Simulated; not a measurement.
# YbMn2Sb2 (P-3m1): further runs

One crystal, YbMn2Sb2, is run at these levels: PBEsol; tasks: relaxation of cell and atoms.

All numbers are computed with an electronic-structure code; they aren't measurements. Logs are shortened: lines on timing, memory, paths and dates and some standing lists are left out, and cuts for length are marked.

### Step 1. Starting point

Symmetry: P-3m1, No. 164, trigonal system. Conventional cell: a = 4.522 Å, b = 4.522 Å, c = 7.439 Å, α = 90.00°, β = 90.00°, γ = 120.00°. Yb (site symmetry -3m) is surrounded by 6 Sb at 3.25 Å. Around Sb (site symmetry 3m) lie 4 Mn at 2.68 to 2.76 Å. Mn (site symmetry 3m) is surrounded by 4 Sb at 2.68 to 2.76 Å.

### Step 2. Relaxation of cell and atoms, PBEsol, collinear spin, ferromagnetic start

input.yaml

```yaml
crystal:
  lattice:
    - [4.522, 0.0, 0.0]
    - [-2.261, 3.9161668759, 0.0]
    - [0.0, 0.0, 7.439]
  atoms:
    - { symbol: Yb, position: [0.0, 0.0, 0.0], spin: 1.0 }
    - { symbol: Sb, position: [0.6666666667, 0.3333333333, 0.74] }
    - { symbol: Sb, position: [0.3333333333, 0.6666666667, 0.26] }
    - { symbol: Mn, position: [0.6666666667, 0.3333333333, 0.38], spin: 4.0 }
    - { symbol: Mn, position: [0.3333333333, 0.6666666667, 0.62], spin: 4.0 }
hamiltonian:
  xc: pbesol
  pseudopotentials: { kind: paw }
magnetization:
  spin_polarized: true
kpoints:
  mp_grid: { grid: [7, 7, 4] }
scf:
  occupations: { method: fermi_dirac, width: 0.05 }
output:
  forces: true
  stress: true
  eigenvalues: true
  write_density: true
  write_potential: true
  elf: true
  volumetric_format: npy
relax:
  f_tol: 0.01
  max_steps: 40
  cell: { stress_tol: 0.05 }
```

Potentials or basis: built-in PAW.

Started as:

```console
dft run input.yaml --threads 2 --pin off --max-ram 5632MiB --backend cpu --events-out ev --progress --plain --runs-dir out
```

Log:

```text
Warning: where an SCF of this run starts from atoms to list the orders of its open shells, Yb (site 0, from 0) starts with 0.44 μB on its 4f shell and 0.44 μB on its 5d shell, in the place of the 1.00 μB that the deck gives it: its open shells can hold no more by Hund's first rule. To start from spheres of the given moment, type scf.initial_density.shell_occupations: []
Warning: RAYON_NUM_THREADS=2 ignored (pool sized by the plan → 2); use --threads N
Engine: dft, aarch64-unknown-linux-gnu
Pseudopotentials: kind: paw
Pseudopotential: Yb, paw, valence charge 24, recommended cutoff 420 eV (normal), Yb.paw
Pseudopotential: Sb, paw, valence charge 15, recommended cutoff 420 eV (normal), Sb.paw
Pseudopotential: Mn, paw, valence charge 15, recommended cutoff 420 eV (normal), Mn.paw
Functional definition: PBEsol
  exchange = pbesol_x
  correlation = pbesol_c
Crystal: 5 atoms, lattice volume = 131.737 Å³
Basis set: ecut = 420 eV, 2563 PW (Γ), exchange–correlation on 64×64×100 points (8 copies of the dense FFT grid, shifted against one another)
Bands: 56, of which v1, the nominal top of the filled ones, is band 42 counted from 1 (41 counted from 0)
Symmetry: 12 space group operations
Space group: P-3m1 (ITA 164), of the structure as read, at distance tolerance 5.1e-5 Å
Magnetic group: BNS 164.85 (UNI 1315), of the structure as read, at distance tolerance 5.1e-5 Å
k-points: 28 of 196
Non-local potential: Yb, projectors of the file, l = 0: 3, l = 1: 2, l = 2: 2, l = 3: 3
Non-local potential: Sb, projectors of the file, l = 0: 2, l = 1: 2, l = 2: 2, l = 3: 2
Non-local potential: Mn, projectors of the file, l = 0: 3, l = 1: 2, l = 2: 3, l = 3: 1
PAW form: soft (Blöchl's): semilocal exchange-correlation on the pseudo side does not see the compensation charge
PAW frozen core: Yb, regenerated for the run's functional, and the local potential with it (the file was generated under x = pbe(κ = 0.804, μ = 0.2195149727645171), c = pbe(β = 0.06672455060314922))
PAW frozen core: Sb, regenerated for the run's functional, and the local potential with it (the file was generated under x = pbe(κ = 0.804, μ = 0.2195149727645171), c = pbe(β = 0.06672455060314922))
PAW frozen core: Mn, regenerated for the run's functional, and the local potential with it (the file was generated under x = pbe(κ = 0.804, μ = 0.2195149727645171), c = pbe(β = 0.06672455060314922))
PAW one-centre angular grid: Yb, 590 points (default); XC on 64 Gauss nodes
PAW one-centre angular grid: Sb, 590 points (default); XC on 64 Gauss nodes
PAW one-centre angular grid: Mn, 590 points (default); XC on 64 Gauss nodes
Initial density: superposition of atomic densities (chi_scale 0.1, normalization cell)
Starting moments: Σ|m| = 9 μB on 3 of 5 sites
Initial wavefunctions: pseudopotential atomic-orbital guess
Functional: x = pbesol(κ = 0.804, μ = 0.12345679012345678), c = pbesol(β = 0.046)
iter 1 solved again at ethr=1.40e-3 eV; its pass at ethr=3.10e-3 eV (dr2=1.18e0 eV) is discarded
SCF iter   1: F=—  HF=-34229.435478 eV  |F-HF|=—  |Δ(HF+E_count)|=         —  Δρ=2.17e-2 (↑2.17e-2 ↓1.30e-2)  dr2=1.18e0  dr2_m=2.35e-1  M=8.727 μB ∫|m|=8.836 μB  β_m=0.30  ethr=1.40e-3  ⟨swp⟩=1.5  Hψ=17082  notcnv=0
Mixer restart at iter 1: flushing history
preconditioner: auto → Kerker (q_TF=auto, 2.531 Å⁻¹)  [metal: Δε(μ)=0.008 eV  Ē_g=5.561 eV  σ=0.050 eV  W_gap=0.04  n_scr=34 (ndim 8)  ℏωp=20.5 eV  f_vac=0.009  D(μ)=9.17/eV (n_scr^D=98)]
spin=Collinear: Kerker preconditioning applied to the charge; magnetization (m = ρ↑ − ρ↓) channel mixes plain (no charge-response kernel on spin).
SCF iter   2: F=—  HF=-34229.829166 eV  |F-HF|=—  |Δ(HF+E_count)|=   3.94e-1  Δρ=1.61e-2 (↑1.61e-2 ↓1.12e-2)  dr2=8.65e-1  dr2_m=1.40e-1  M=8.688 μB ∫|m|=8.807 μB  β_m=0.65  ethr=1.40e-3  ⟨swp⟩=2.4  Hψ=4471  notcnv=0
SCF iter   3: F=—  HF=-34230.728796 eV  |F-HF|=—  |Δ(HF+E_count)|=   9.00e-1  Δρ=1.61e-2 (↑1.61e-2 ↓4.72e-3)  dr2=6.60e-1  dr2_m=6.01e-2  M=8.415 μB ∫|m|=8.585 μB  β_m=0.50  ethr=1.03e-3  ⟨swp⟩=4.0  Hψ=7468  notcnv=0  defer=216
SCF iter   4: F=—  HF=-34230.291191 eV  |F-HF|=—  |Δ(HF+E_count)|=   4.38e-1  Δρ=8.06e-3 (↑6.38e-3 ↓8.06e-3)  dr2=8.80e-2  dr2_m=4.64e-2  M=8.331 μB ∫|m|=8.608 μB  β_m=0.75  ethr=7.86e-4  ⟨swp⟩=3.5  Hψ=7023  notcnv=0  defer=205
[... 164 lines left out ...]
SCF iter  16: F=—  HF=-34230.791389 eV  |F-HF|=—  |Δ(HF+E_count)|=    0.00e0  Δρ=2.16e-8 (↑1.08e-8 ↓2.16e-8)  dr2=1.45e-12  dr2_m=1.60e-13  M=5.653 μB ∫|m|=6.442 μB  β_m=0.79  ethr=1.00e-12  ⟨swp⟩=1.4  Hψ=3182  notcnv=0
SCF iter  17: F=-34230.791389 eV  HF=-34230.791389 eV  |F-HF|=1.46e-11  |Δ(HF+E_count)|=    0.00e0  Δρ=4.66e-8 (↑3.34e-8 ↓4.66e-8)  dr2=1.21e-11  dr2_m=2.00e-13  M=5.653 μB ∫|m|=6.442 μB  ethr=1.00e-12  ⟨swp⟩=5.2  Hψ=14865  notcnv=0
the starting moments were not kept: 1 of 3 ended reversed and 2 kept their direction, counting a site from 0.1 μB. The largest reversed, site 0 (counted from 0, in the order of the report's site_moments_mub), started with +1.0 μB and closes at -1.0e-1 μB in its sphere.
SCF 8 converged in 17 iterations: F = -34230.791389 eV  dr2 = 1.21e-11
relax step   8: F+E_penalty+E_count = -34230.79138871 eV  Δ(F+E_penalty+E_count) = +4.843e-3 eV  max|allowed force component| = 2.920e-3 eV/Å  Δτ_max = 0.0000 Å  P = -0.011 GPa  Ω = 109.875 Å³  stress off target by 1.52e-2 GPa  SCF on the basis re-selected at this cell (its energy is not comparable with the rows above)  (17 SCF iters)
basis re-selected at this cell: Δ(F+E_penalty+E_count) = +4.843e-3 eV, ΔP = -0.020 GPa vs the last step (what re-selecting the basis moved, of the pressure what is left beyond the Pulay correction that the steps carried, after the strain that the cell walked since its last selection, with what the two solves' SCF thresholds leave and, on support functions, any second-order correction that the steps lacked; it is no measure of the basis error at this ecutwfc). The dense FFT grid was sized anew with the basis: this SCF ran on 30×30×50 points, the steps before it on 32×32×50, so part of this shift can come from that change (see relax.cell in the input reference). This SCF's stress stands 1.52e-2 GPa from its target on what of the cell is left free (relax.cell.stress_tol is 5.00e-2 GPa) and its largest allowed force component is 2.92e-3 eV/Å (relax.f_tol is 1.00e-2 eV/Å): within both
WARN: an SCF from ferrimagnetic starting moments (1.00, 0.00, 0.00, -4.00, 4.00 Bohr magnetons, atom by atom) was not made, by what the run has read of turns of its moments that order reads lower: the deck asks for what bars it, or types moments that do (magnetization.spin_polarized, in the input reference, names some of the keys), or the run goes by scf.lower_state_search: light, the default, which as a rule tries one only behind a close that has lost an order of both signs, or on which an open d or half-filled 4f shell of a PAW file has lost a moment that was set nearer to Hund's than to what is left; or, under a Hubbard U, one that names an f shell that the input leaves bare beside given moments, or a larger moment for a shell of low spin that is given one. standard, with a start from the atoms, tries one behind each close (in a relaxation, ahead of its steps or at their end). To set out from that order, type those moments (crystal.atoms[].spin; where shells were raised to Hund's moment, beside crystal.symmetry.detect: false) under scf.lower_state_search: light. The bands of the close that named these starting moments, or of the one ahead of a search that led to it (under cold or Methfessel-Paxton smearing those of the Gaussian ahead of it) read a cost of -343.07 meV for the turn to them, carried on from a small turn (-343.07 by the pairs of d shells alone)
SCF converged after 17 iterations
Magnetization: 5.6534 μB (44.8267 up, 39.1733 down)
Absolute magnetization: 6.4529 μB (∫|ρ↑−ρ↓|, with the PAW one-centre terms)
Spin contamination: 0.3670 ħ² per cell (⟨S²⟩ above its minimum at these occupations)
Per-site moments (μB) at R_I (Å): [(-0.10481692484954865, 1.2577048684271719), (-0.06561069385743774, 1.0636344645085858), (-0.06561069385743817, 1.0636344645085862), (2.8150696211208985, 1.0636344645085858), (2.815069621120898, 1.0636344645085862)]
Free energy (F): -34230.791389 eV
Harris-Foulkes:  -34230.791389 eV  (|F-HF|=1.46e-11)
Internal energy: -34230.741638 eV  (E = F + TS)
E sigma→0 (E₀):  -34230.766513 eV
Entropy (-TS):   -0.049751 eV (-9.950 meV/atom)
Fermi energy:    12.651576 eV
--- Per-component energies (eV) ---
  E_band       = -729.630112
  E_kinetic    = 1389.742157
  E_local      = -13278.000355  (includes V_loc(G=0)·N_el)
  E_nonlocal   = 1775.090229
  E_hartree    = 5777.348710
  E_xc         = -665.059218
  E_vxc        = -689.400520  (∫ρ·V_xc dr)
  E_paw        = -18784.203506  (= ΣΔE_a)
  E_vpaw       = -1481.758914  (= ΣTr[D̂ρ^β])
  E_aug_tail   = -0.000021  (compensation charges beyond the density's cutoff)
  E_ewald      = -10447.791843
  E_core_change = 2.132209  (= ΣΔE_core)
  E_smearing   = -0.049751  (= −TS)
  E_closure    = 0.000000  (closes the sum)
  Σ components = -34230.791389   (vs F -34230.791389, Δ=0.00e0)
--- Forces (eV/Å), atoms counted from 1 ---
  atom   1  Yb     0.00000000    -0.00000000     0.00000000
  atom   2  Sb     0.00000000     0.00000000    -0.00291967
  atom   3  Sb     0.00000000    -0.00000000     0.00291967
  atom   4  Mn     0.00000000     0.00000000     0.00265390
  atom   5  Mn    -0.00000000    -0.00000000    -0.00265390
  max |Σ_I F_I| component: 4.63e-18 eV/Å
--- Stress (GPa, compression-positive) ---
       -0.009102       0.000000      -0.000000
        0.000000      -0.009102       0.000000
        0.000000       0.000000      -0.015242
  P = ⅓ Tr σ = -0.0111 GPa (-0.111 kbar)
--- Band table (eV; the first three rows and the last of 56) ---
  k-point 0 ↑: bands = ["-67.3953", "-67.3845", "-38.7354", "-36.3597", "-36.3597", "-36.3237", "-36.3237", "-36.1788", "-36.1492", "-15.7835", "-15.7835", "-15.7793", "-15.7793", "-15.7595", "-15.7571", "-15.7328", "-15.7328", "-15.7308", "-15.7308", "-11.1387", "-11.0432", "-11.0432", "1.6330", "3.0037", "7.3578", "9.3632", "9.3787", "9.3787", "9.6326", "9.6326", "10.6894", "10.6894", "11.1753", "11.5007", "11.5007", "12.1562", "12.2229", "12.2229", "12.2860", "12.3117", "12.3117", "12.3370", "13.0981", "13.0981", "14.3767", "14.4924", "15.1584", "15.1584", "15.7159", "15.7159", "16.1480", "16.8032", "16.9856", "16.9856", "18.7556", "18.7556"]
  k-point 1 ↑: bands = ["-67.3953", "-67.3845", "-38.7354", "-36.3597", "-36.3597", "-36.3237", "-36.3237", "-36.1788", "-36.1492", "-15.7836", "-15.7836", "-15.7793", "-15.7793", "-15.7599", "-15.7567", "-15.7325", "-15.7325", "-15.7311", "-15.7311", "-11.1388", "-11.0432", "-11.0432", "1.7833", "2.7390", "7.6897", "9.3181", "9.3181", "9.3272", "9.6896", "9.6896", "10.7307", "10.7307", "11.1722", "11.4801", "11.4801", "12.1572", "12.2242", "12.2242", "12.2869", "12.3033", "12.3033", "12.3370", "13.0059", "13.1789", "13.1789", "14.7221", "14.7221", "15.5665", "15.8084", "15.8084", "16.4910", "17.0025", "17.4920", "17.4920", "18.8826", "18.8826"]
  k-point 2 ↑: bands = ["-67.3953", "-67.3845", "-38.7354", "-36.3597", "-36.3597", "-36.3237", "-36.3237", "-36.1788", "-36.1492", "-15.7837", "-15.7837", "-15.7792", "-15.7792", "-15.7602", "-15.7564", "-15.7322", "-15.7322", "-15.7315", "-15.7315", "-11.1390", "-11.0432", "-11.0432", "2.1171", "2.3018", "8.0736", "9.2512", "9.2728", "9.2728", "9.7314", "9.7314", "10.7734", "10.7734", "11.1729", "11.4582", "11.4582", "12.1995", "12.2250", "12.2250", "12.2654", "12.2964", "12.2964", "12.3339", "12.3370", "13.2884", "13.2884", "14.3809", "14.3809", "15.8200", "15.8200", "15.8613", "16.3805", "17.8726", "18.3458", "18.3458", "18.5867", "18.5867"]
  k-point 27 ↓: bands = ["-64.3588", "-64.3565", "-38.7767", "-33.3739", "-33.3687", "-33.3047", "-33.2750", "-33.2667", "-33.2509", "-15.8040", "-15.7995", "-15.7991", "-15.7968", "-15.7671", "-15.7665", "-15.7546", "-15.7542", "-15.7527", "-15.7527", "-11.1581", "-11.1443", "-11.1293", "3.2725", "3.4378", "8.3311", "8.5246", "9.2792", "9.6346", "10.5208", "10.5343", "12.1531", "12.1721", "12.1910", "12.2039", "12.2096", "12.2189", "12.2380", "12.2851", "12.5160", "12.5974", "12.8617", "13.6880", "13.9561", "14.0554", "14.3911", "14.4740", "14.7424", "16.0757", "16.3031", "17.1111", "17.7716", "18.2567", "18.9798", "19.1288", "19.3822", "19.9673"]
--- Relaxed structure (7 steps of the walk, 7 accepted, 1 SCFs on fresh bases) ---
  F+E_penalty+E_count = -34230.79138871 eV   max|allowed force component| = 2.920e-3 eV/Å   (the final SCF, on the basis selected at the relaxed cell)
  cell:  # Å, volume = 109.8747 Å³
    - [4.16963475708023, -9.128533270773173e-34, 1.1410666588466466e-34]
    - [-2.084817378540115, 3.6110096241340353, 7.335008382357695e-34]
    - [1.8771328781898593e-34, 1.5017063025518874e-33, 7.297448341971047]
  atoms:
    - { symbol: Yb, position: [1.0698520092355966e-35, -9.83579099366838e-36, 7.345582671497437e-19] }
    - { symbol: Sb, position: [0.6666666666666666, 0.3333333333333333, 0.7435957355605454] }
    - { symbol: Sb, position: [0.3333333333333333, 0.6666666666666666, 0.2564042644394547] }
    - { symbol: Mn, position: [0.6666666666666666, 0.3333333333333333, 0.3902519814269423] }
    - { symbol: Mn, position: [0.3333333333333333, 0.6666666666666666, 0.6097480185730578] }
```

Run time: 4.1 min. Hardware: 2 threads of Arm Neoverse V1, shared host; peak memory 0.67 GiB.

Results:

| Quantity | Value |
| --- | --- |
| Free energy | -34230.7914 eV |
| Relaxed volume | 21.97 Å³/atom |
| Relaxed cell | a = 4.170 Å, b = 4.170 Å, c = 7.297 Å, α = 90.00°, β = 90.00°, γ = 120.00° |
| Space group after relaxing (to 0.05 Å) | P-3m1 (No. 164) |
| Energy gained by relaxing | 81.3 meV/atom |
| Ionic steps | 8 |
| Pressure after relaxing | 0.0 GPa |
| Band gap on the k mesh | none (metal or under the smearing width) |
| Net moment | 5.65 μB per cell |
| Absolute moment | 6.45 μB per cell |
| Site moments | Yb -0.10; Sb -0.07; Mn +2.82 μB |

Forces in eV/Å, atoms in the order of the input:
```
Yb   0.000  0.000  0.000
Sb   0.000  0.000 -0.003
Sb   0.000  0.000  0.003
Mn   0.000  0.000  0.003
Mn   0.000  0.000 -0.003
```

Step by step:
| step | energy change (eV) | largest force (eV/Å) | volume (Å³) |
| --- | --- | --- | --- |
| 1 | 0.0000 | 0.3949 | 131.74 |
| 2 | -0.2822 | 0.6060 | 116.01 |
| 3 | -0.3374 | 0.4179 | 104.24 |
| 4 | -0.4046 | 0.1641 | 111.18 |
| 5 | -0.4107 | 0.0157 | 109.94 |
| 6 | -0.4111 | 0.0121 | 109.93 |
| 7 | -0.4112 | 0.0033 | 109.87 |
| 8 | -0.4064 | 0.0029 | 109.87 |

Final structure:
```cif
data_structure
_symmetry_space_group_name_H-M 'P 1'
_symmetry_Int_Tables_number 1
_cell_length_a 4.1696
_cell_length_b 4.1696
_cell_length_c 7.2974
_cell_angle_alpha 90.000
_cell_angle_beta 90.000
_cell_angle_gamma 120.000
_cell_volume 109.87
loop_
_atom_site_label
_atom_site_type_symbol
_atom_site_fract_x
_atom_site_fract_y
_atom_site_fract_z
_atom_site_occupancy
Yb1 Yb 0.00000 0.00000 0.00000 1
Sb1 Sb 0.66667 0.33333 0.74360 1
Sb2 Sb 0.33333 0.66667 0.25640 1
Mn1 Mn 0.66667 0.33333 0.39025 1
Mn2 Mn 0.33333 0.66667 0.60975 1
```

Caveat: the volume moved by over 15 %; the magnetic or orbital state may not be the lowest; the plane-wave basis is chosen anew once the cell has moved, so the energies of steps on either side of that aren't comparable; spin-orbit coupling is left out, which moves the levels of the heavy elements; without U or exact exchange the f levels are misplaced, which can shift volumes; only a ferromagnetic start was run, and an antiferromagnetic order may lie lower in energy; the PAW data sets come from PBE, with cores solved anew for the run's functional, which leaves a small shift of forces and pressure; the starting moments weren't kept. The state reached can hang on the start; a lower one may exist.

(Part 1 of 2 ends here.)
